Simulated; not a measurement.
# Si: Tl on a Si site

The calculation used DFT PBE, scalar-relativistic, plane waves, PAW. (420 eV cutoff, 2×2×2 k-mesh, shifted by half a step, Gaussian smearing of 0.01 eV, collinear spin in charge 0 alone)

Host crystal, relaxed:

```yaml
crystal:
  lattice:
    - [0.00000, 2.73505, 2.73505]
    - [2.73505, 0.00000, 2.73505]
    - [2.73505, 2.73505, 0.00000]
  atoms:
    - { symbol: Si, position: [0.75000, 0.75000, 0.75000] }
    - { symbol: Si, position: [0.50000, 0.50000, 0.50000] }
```

Supercell of 32 atoms, rows in host cell vectors: -1 3 -1; 3 -1 -1; -1 -1 -1. Atoms relax at the host's cell from a start displaced at random by 0.06 Å near the defect, so other minima may exist. The cell is small, so energies carry finite-size errors of tenths of an eV. The host's Kohn–Sham gap is 0.61 eV.

Spin-orbit coupling is left out, which matters for the bands and energies of heavy elements. Starting moments were lost in some runs.

Defect: Tl on a Si site at (0.750, 0.750, 0.750) of the host cell, charge 0.

Give the relaxed supercell.

```xyz
32
Lattice="5.4701 -5.4701 5.4701 -5.4701 5.4701 5.4701 -5.4701 -5.4701 -5.4701" Properties=species:S:1:pos:R:3 pbc="T T T"
Tl    1.3843   -1.3568    1.3798
Si   -1.3339   -6.8478   -1.3398
Si    1.3734   -6.8410    1.3673
Si   -1.3951    1.3965    1.3714
Si   -4.1041   -4.0761   -1.3381
Si   -1.3893   -1.3696   -1.3954
Si    1.3732   -1.3708    6.8371
Si   -1.3898   -4.1343    1.3684
Si    1.3775   -4.1394    4.1347
Si   -6.8010   -1.3663   -1.3998
Si   -1.3305    1.3317    6.8417
Si   -4.0966   -1.3709    1.3673
Si   -4.0927   -4.0733    4.0687
Si   -1.3943   -1.3666    4.1338
Si   -6.8030    1.3930    1.3604
Si   -4.0964    1.3356    4.0737
Si   -0.1140   -2.8595   -0.1203
Si    2.8519   -2.8640    2.8474
Si    0.0239   -8.2112    0.0181
Si   -2.7305   -0.0218    0.0208
Si   -0.1197    0.1115    2.8485
Si   -2.7482   -2.7425   -2.7541
Si    0.0244   -2.7196    5.4670
Si   -2.7487   -5.4925   -0.0043
Si    0.0261   -5.4751    2.7169
Si   -2.7481    2.7528    2.7338
Si   -2.7476   -0.0046    5.4904
Si   -5.4675   -2.7190    0.0190
Si    0.0263   -0.0214    8.2033
Si   -2.7303   -2.7173    2.7162
Si   -8.0877    0.1107   -0.1252
Si   -5.4683   -0.0230    2.7153
```
Around the defect: 3 Si at 2.56 Å, 1 Si at 2.60 Å. The run ended with a moment of 0.50 μB, which may not be the ground spin state.

Cost: 3 runs of about 26 core-minutes in all, on Intel Xeon Processor @ 2.50GHz (Skylake/Cascade Lake) (shared hosts).